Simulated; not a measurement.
Does relaxation matter for the field gradients of Li2S with nitrogen replacing S?

Start: a supercell of Li2S (antifluorite type, Fm-3m) built from a COD entry (the entry's cell lengths or inner coordinates differ somewhat from later room-temperature determinations), with all atoms left at the host's positions.

Space group Fm-3m (No. 225); a = 11.3780 Å.

| site | Wyckoff | site symmetry | x | y | z |
| --- | --- | --- | --- | --- | --- |
| Li1 | 32f | .3m | 0.1250 | 0.1250 | 0.1250 |
| Li4 | 32f | .3m | 0.6250 | 0.3750 | 0.3750 |
| N | 4a | m-3m | 0.0000 | 0.0000 | 0.0000 |
| S18 | 24d | m.mm | 0.2500 | 0.2500 | 0.0000 |
| S24 | 4b | m-3m | 0.5000 | 0.5000 | 0.5000 |

One atom of each set is listed; the run and its k-mesh use a cell of 24 atoms with edges of 8.05, 8.05, 8.05 Å.

All values are calculated (DFT, PBE, plane waves and PAW, scalar-relativistic, 420 eV cutoff, Γ-centred 3×3×3 k-points, Fermi–Dirac smearing 0.01 eV, cell charge -1), not measured.

The largest force at the start is 1.1 eV/Å. Relaxing the ions at fixed cell moves them by 0.286 Å at most (atom 16, Li) and 0.169 Å rms. End positions:

Li1 (0.1105, 0.1105, 0.1105)
Li4 (0.6281, 0.3719, 0.3719)
N (0.0000, 0.0000, 0.0000)
S18 (0.2500, 0.2500, 0.0000)
S24 (0.5000, 0.5000, 0.5000)

| site | moved (Å) | first shell before | first shell after | V_zz before (10²¹ V/m²) | η before |
| --- | --- | --- | --- | --- | --- |
| Li1 | 0.286 | 1 N at 2.46 Å, 3 S at 2.46 Å | 1 N at 2.18 Å, 3 S at 2.57 Å; also 3 Li at 2.51 Å | -0.12 | 0.00 |
| Li4 | 0.061 | 4 S at 2.46 Å | 4 S at 2.44–2.52 Å | 0.018 | 0.00 |
| N | 0.000 | 8 Li at 2.46 Å | 8 Li at 2.18 Å | 0.00 | – |
| S18 | 0.000 | 8 Li at 2.46 Å | 8 Li at 2.44–2.57 Å | -1.81 | 0.01 |

(1) What are V_zz and η after the relaxation?

Answers

(1) 

| site | V_zz after | η after | change of V_zz |
| --- | --- | --- | --- |
| Li1 | -0.25 | 0.00 | -0.13 |
| Li4 | 0.022 | 0.00 | 0.00 |
| N | 0.00 | – | 0.00 |
| S18 | 1.71 | 0.58 | +3.52 |

The largest change of V_zz is on S18, from -1.81 to 1.71. Where |V_zz| stays above 0.1, η moves most on S18, from 0.01 to 0.58. V_zz changes sign on S18 (same axis). Other sites without a gradient aren't listed.

The defect repeats with the cell of 24 atoms, so it feels its images: sites between two images don't show the values beside a lone defect, and zeros or small values of η there can come from the images' arrangement. A uniform background compensates the cell's charge. With these PAW files V_zz is typically within 2 to 3 % of all-electron values, but misses above 10 % occur on Li.
Before: With a gap of 0.8 eV on this mesh, small gradients can still move by 0.1 × 10²¹ V/m² or more as the k-mesh gets denser. The neighbours have not yet relaxed around the defect (largest force 1.1 eV/Å), so a real crystal will differ.
After: The relaxation keeps the site symmetry m-3m of the start, so the impurity can't leave its site; a start off the site could end lower.

Time and hardware: of two timed runs behind this (inputs of 24 atoms), the shorter took 14 s of wall time and the longer 29 s, on one thread of Arm Neoverse V2. Launch command: `dft run input.yaml --threads 1 --pin off --max-ram 2560MiB --backend cpu --events-out ev --progress --plain --runs-dir out`. The machines were shared, and the program was a development build.
